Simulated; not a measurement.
**YbSe: frozen-core PAW against all-electron methods**

```yaml
crystal:
  lattice:
    - [0.00000, 2.93350, 2.93350]
    - [2.93350, 0.00000, 2.93350]
    - [2.93350, 2.93350, 0.00000]
  atoms:
    - { symbol: Yb, position: [0.00000, 0.00000, 0.00000] }
    - { symbol: Se, position: [0.50000, 0.50000, 0.50000] }
```

Atom numbers follow the list: Yb1, Se2.

The cell is COD entry 1010894, as deposited and not checked against the literature; nothing was relaxed. It is an old determination, and later ones may differ.

Where the f shell is localised, expect the real compound to differ from this run without U.

Spin–orbit coupling is left out, though it moves levels of the heavy atoms by tenths of an eV or more.

All numbers are computed: DFT, PBEsol, PAW with the program's default frozen-core files, scalar-relativistic; DFT, PBEsol, all-electron LAPW, scalar-relativistic.

For PAW: a Γ-centred 11×11×11 k mesh, Fermi–Dirac smearing of 0.08 eV, cutoff 420 eV, no spin polarisation; the PAW files were made with PBE, and the program remakes their frozen cores for this functional. LAPW targets a basis error of 0.25 meV/atom. The runs share mesh, smearing and spin set-up. Plane-wave (PAW) pressures include the program's estimate of the Pulay term.

Stress and pressure are positive in compression.

Levels count from the Fermi level.

PAW results:

```json
{"quantity": "pressure (GPa)", "PAW": "-3.60"}
{"quantity": "highest filled level at X (eV)", "PAW": "-0.299"}
{"quantity": "lowest empty level at X (eV)", "PAW": "2.018"}
{"quantity": "highest filled level at U (eV)", "PAW": "-0.374"}
{"quantity": "lowest empty level at U (eV)", "PAW": "0.927"}
{"quantity": "highest filled level at L (eV)", "PAW": "-0.410"}
{"quantity": "lowest empty level at L (eV)", "PAW": "2.452"}
```

Question: What does LAPW (all electrons) give for the same quantities?

Answer: 
| quantity | LAPW |
| --- | --- |
| pressure (GPa) | -3.58 |
| highest filled level at X (eV) | -0.299 |
| lowest empty level at X (eV) | 2.021 |
| highest filled level at U (eV) | -0.375 |
| lowest empty level at U (eV) | 0.930 |
| highest filled level at L (eV) | -0.410 |
| lowest empty level at L (eV) | 2.454 |

Of two timed runs behind this (inputs of 2 atoms), the shorter took 11 s of wall time and the longer 50 s, on one thread of Intel Xeon Platinum 8259CL (Skylake/Cascade Lake). Launch command: `dft run input.yaml --threads 1 --pin off --max-ram 3072MiB --backend cpu --events-out ev --progress --plain --runs-dir out`. The hosts were shared with other jobs. The program was a development build.
